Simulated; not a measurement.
## SiC with Fe replacing C: do the settings matter for the field gradients?

Cell: a supercell of SiC (wurtzite type, P6_3mc) built from an entry of the Crystallography Open Database (COD), with the ions relaxed around the defect (PBE).

```xyz
32
Lattice="6.1520 0.0000 0.0000 -3.0760 5.3278 0.0000 0.0000 0.0000 10.0960" Properties=species:S:1:pos:R:3 pbc="T T T"
Si   -0.1838    1.6661   -0.2023
Si    0.0309    1.7952    5.0629
Si   -1.5858    4.4114    0.0555
Si   -1.5567    4.4302    5.1524
Si    2.9825    1.7366    0.0466
Si    3.1264    1.7773    5.0723
Si    1.4563    4.3794    0.0467
Si    1.5639    4.4849    5.0732
Si    1.6637    0.7674    2.7216
Si    1.5175    0.8683    7.5861
Si   -0.0440    3.7307    2.7250
Si   -0.0277    3.5440    7.5873
Si    4.8998    1.0556    2.4125
Si    4.5612    0.8585    7.5564
Si    3.0376    3.5309    2.5543
Si    3.0411    3.5322    7.6301
Fe    0.5846    2.1207    1.6439
C    -0.0255    1.7617    6.9678
C    -1.5786    4.4194    1.9496
C    -1.5873    4.4115    7.0056
C     3.1114    1.7569    1.9302
C     3.0520    1.7765    6.9567
C     1.5379    4.4815    1.9301
C     1.5261    4.4197    6.9573
C     1.5927    0.8574    4.5629
C     1.4717    0.8332    9.4618
C     0.0003    3.6170    4.5645
C    -0.0805    3.5184    9.4639
C     4.6722    0.9232    4.4097
C     4.4476    0.7922    9.4009
C     3.0752    3.5525    4.4494
C     3.0184    3.5194    9.5127
```

Atom numbers follow the list; atoms alike are taken as one site, whose name carries the number of the first.

Reference run. The numbers come from a DFT calculation (PBE, plane waves and PAW, scalar-relativistic, collinear spin, 420 eV cutoff, Γ-centred 4×4×2 k-points, Fermi–Dirac smearing 0.01 eV, cell charge -1). Start moments as typed (μB): 5 on each Fe, none on the rest. The program fits them to the shells of the files, so those used differ somewhat.

Q: The input is changed as follows: `scf.occupations.method`: fermi_dirac → cold; `scf.occupations.width`: 0.01 → 0.1; `hamiltonian.hubbard`: not typed → {sites: [{species: Fe, l: d, u_eff: 2.0}], double_counting: fll}. What happens to V_zz (10²¹ V/m²) and η?

A: 

```tsv
site	atom	V_zz reference	η reference	V_zz changed	η changed
Si1	1	-4.59	0.25	-4.52	0.34
Si2	2	1.36	0.94	1.44	0.82
Si3	3	0.16	0.16	0.16	0.14
Si4	4	-0.35	0.42	-0.26	0.17
Si5	5	0.80	0.93	-0.82	0.97
Si7	7	0.78	0.95	-0.81	0.96
Si9	9	3.20	0.88	3.13	1.00
Si11	11	3.21	0.87	3.14	0.99
Si13	13	-3.48	0.15	-3.32	0.15
Si16	16	-0.25	0.85	-0.24	0.58
Fe	17	7.39	0.79	8.78	0.31
C26	26	0.40	0.99	-0.35	0.98
```

The largest change of V_zz along a kept axis is on Fe, from 7.39 to 8.78. In per cent, |V_zz| changes by -5 to -1 on Si, +19 on Fe (all sites that start above 2). Where |V_zz| stays above 0.1 and the axes keep their order, η moves most on Fe, from 0.79 to 0.31. On Si5, Si7, C26 the largest principal value lies along another axis in the second run, so the two V_zz can't be compared directly. The table leaves out 20 of the 32 sites, with |V_zz| up to 1.08; their tensors move by 0.09 at most along any direction. The statements above cover all sites. At these positions, which the reference run relaxed to, the changed run has forces up to 0.3 eV/Å, so its atoms aren't at their own equilibrium. The absolute magnetisation of the cell goes from 0.3 to 1.3 μB. New warnings: stability check not made.

On the reference run: The defect repeats with the cell of 32 atoms, so it feels its images: sites between two images don't show the values beside a lone defect, and zeros or small values of η there can come from the images' arrangement. C and Si carry a gradient in the pure host already, so the values there aren't the defect's effect alone. The centre was started off its lattice site, so that it could distort. A uniform background compensates the cell's charge. The defect cell has no gap above 0.1 eV on its mesh, so the values can hang on the smearing and the k-mesh. With these PAW files V_zz is typically within 2 to 3 % of all-electron values, but misses above 10 % occur on Fe. The cell keeps the host's lattice, where the PBE pressure is 6 GPa (in a charged cell this depends on the convention for the mean potential). The run lost most of its start moments on Fe; a state with other moments may lie lower.

Time and hardware: of two timed runs behind this (inputs of 32 atoms), the shorter took 3.8 min of wall time and the longer 16 min, on 4 threads of Arm Neoverse V1. Launch command: `dft run input.yaml --threads 4 --pin off --max-ram 8192MiB --backend cpu --events-out ev --progress --plain --runs-dir out`. The machines were shared, so the times are rough. The program was a development build.
